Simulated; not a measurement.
A relaxation computed with an electronic-structure code, from input to last step.

```yaml
crystal:
  lattice:
    - [3.9799995206, 0.0, 0.0]
    - [-1.9899997603, 3.4467806919, 0.0]
    - [0.0, 0.0, 5.63]
  atoms:
    - { symbol: Sn, position: [0.3333333333, 0.6666666667, 0.25] }
    - { symbol: Sn, position: [0.6666666667, 0.3333333333, 0.75] }
    - { symbol: Ir, position: [0.0, 0.0, 0.0] }
    - { symbol: Ir, position: [0.0, 0.0, 0.5] }
basis:
  ecutwfc: 420
kpoints:
  mp_grid: { grid: [12, 12, 8] }
hamiltonian:
  xc: pbe
scf:
  occupations: { method: gaussian, width: 0.1 }
output:
  forces: true
  stress: true
  eigenvalues: true
  write_density: true
  write_potential: true
  elf: true
  volumetric_format: npy
relax:
  adjacent_minimum: "off"
  f_tol: 0.005
  max_steps: 80
  cell: { stress_tol: 0.05 }
```

```bash
dft run input.yaml --threads 1 --pin off --max-ram 2560MiB --backend cpu --events-out ev --progress --plain --runs-dir out
```

Theory: DFT PBE, scalar-relativistic, plane waves, PAW.

Of 5 frames 5 are shown, positions in Å and forces in eV/Å; the SCF threshold varies from step to step. Steps run on the plane waves of an earlier cell, with a Pulay correction in the pressure. The basis is chosen afresh for the last frame, the zero of the energies, and at times for earlier ones too; energy and pressure step there, also at an unchanged geometry. The mark taken_back stands on steps that the optimiser undid.

```xyz
4
Lattice="3.9800 0.0000 0.0000 -1.9900 3.4468 0.0000 0.0000 0.0000 5.6300" Properties=species:S:1:pos:R:3:forces:R:3 pbc="T T T" step=1 free_energy_over_end_meV_per_atom=9.66 pressure_GPa=5.14
Sn    0.0000    2.2979    1.4075    0.0000    0.0000    0.0000
Sn    1.9900    1.1489    4.2225    0.0000    0.0000    0.0000
Ir    0.0000    0.0000    0.0000    0.0000    0.0000    0.0000
Ir    0.0000    0.0000    2.8150    0.0000    0.0000    0.0000
4
Lattice="4.0955 0.0000 0.0000 -2.0478 3.5468 0.0000 0.0000 0.0000 5.7696" Properties=species:S:1:pos:R:3:forces:R:3 pbc="T T T" step=2 free_energy_over_end_meV_per_atom=24.65 pressure_GPa=-6.92 taken_back
Sn    0.0000    2.3646    1.4424    0.0000    0.0000    0.0000
Sn    2.0478    1.1823    4.3272    0.0000    0.0000    0.0000
Ir    0.0000    0.0000    0.0000    0.0000    0.0000    0.0000
Ir    0.0000    0.0000    2.8848    0.0000    0.0000    0.0000
4
Lattice="4.0363 0.0000 0.0000 -2.0181 3.4955 0.0000 0.0000 0.0000 5.6628" Properties=species:S:1:pos:R:3:forces:R:3 pbc="T T T" step=3 free_energy_over_end_meV_per_atom=0.47 pressure_GPa=-0.37
Sn    0.0000    2.3304    1.4157    0.0000    0.0000    0.0000
Sn    2.0181    1.1652    4.2471    0.0000    0.0000    0.0000
Ir    0.0000    0.0000    0.0000    0.0000    0.0000    0.0000
Ir    0.0000    0.0000    2.8314    0.0000    0.0000    0.0000
4
Lattice="4.0327 0.0000 0.0000 -2.0164 3.4924 0.0000 0.0000 0.0000 5.6594" Properties=species:S:1:pos:R:3:forces:R:3 pbc="T T T" step=4 free_energy_over_end_meV_per_atom=0.38 pressure_GPa=0.00
Sn    0.0000    2.3283    1.4148    0.0000    0.0000    0.0000
Sn    2.0164    1.1641    4.2445    0.0000    0.0000    0.0000
Ir    0.0000    0.0000    0.0000    0.0000    0.0000    0.0000
Ir    0.0000    0.0000    2.8297    0.0000    0.0000    0.0000
4
Lattice="4.0327 0.0000 0.0000 -2.0164 3.4924 0.0000 0.0000 0.0000 5.6594" Properties=species:S:1:pos:R:3:forces:R:3 pbc="T T T" step=5 free_energy_over_end_meV_per_atom=0.00 pressure_GPa=-0.02
Sn    0.0000    2.3283    1.4148    0.0000    0.0000    0.0000
Sn    2.0164    1.1641    4.2445    0.0000    0.0000    0.0000
Ir    0.0000    0.0000    0.0000    0.0000    0.0000    0.0000
Ir    0.0000    0.0000    2.8297    0.0000    0.0000    0.0000
```

Time: 58 s on 1 thread of Intel(R) Xeon(R) Platinum 8488C (Sapphire Rapids) (shared host), peak memory 0.54 GiB.

Spin–orbit coupling is left out, which can shift energies with elements as heavy as these.